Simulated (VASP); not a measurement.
Wanted: the native input for a VASP 6.6.1 run.

```
Task                   : single point
Functional             : PBE
Potentials or basis    : VASP PAW PBE potentials, release 64 (Mn_pv, Ir)
Cutoff                 : 520 eV
k mesh                 : 10 × 10 × 8
Occupations            : fermi-dirac, width 0.05 eV
Spin                   : collinear spin, typed start
Starting moments       : [4.5, 0.0] μB
Dipole correction      : no
Further INCAR settings : ALGO = Normal; EDIFF = 1e-06; NBANDS = 22
```

The structure of MnIr lies in POSCAR:

```
MnIr
1.0
    2.7258966400      0.0000000000      0.0000000000
    0.0000000000      2.7258966400      0.0000000000
    0.0000000000      0.0000000000      3.6430000000
Mn Ir
1 1
Direct
    0.5000000000      0.5000000000      0.5000000000
    0.0000000000      0.0000000000      0.0000000000
```

One way to write it, as run:

INCAR

```
SYSTEM = MnIr
  ALGO = Normal
  EDIFF = 1E-6
  ENCUT = 520
  GGA = PE
  ISIF = 2
  ISMEAR = -1
  ISPIN = 2
  LASPH = .True.
  LCHARG = .False.
  LMAXMIX = 4
  LORBIT = 11
  LREAL = .False.
  LWAVE = .False.
  MAGMOM = 4.5 0
  NBANDS = 22
  NELM = 150
  PREC = Accurate
  SIGMA = 0.05
```

KPOINTS

```
k-points
0
Gamma
  10 10 8
  0 0 0
```

Potentials or basis: VASP PAW PBE potentials, release 64 (Mn_pv, Ir).

Run with:

```bash
$ cat potpaw_PBE.64/Mn_pv/POTCAR potpaw_PBE.64/Ir/POTCAR > POTCAR
$ mpirun -np 1 vasp_std > vasp.out
```

Results of the run:

```yaml
Pressure: -10.4 GPa
Band_gap_on_the_k_mesh: none (metal or under the smearing width)
Net_moment: 1.56 μB per cell
Site_moments: Mn +1.71; Ir -0.19 μB
Valence_electrons_inside_the_program's_atomic_spheres: Mn 11.69; Ir 8.35
```

It took 61 s on 1 thread of Intel(R) Xeon(R) Platinum 8488C (Sapphire Rapids), with other jobs on the host, peak memory 0.21 GiB.
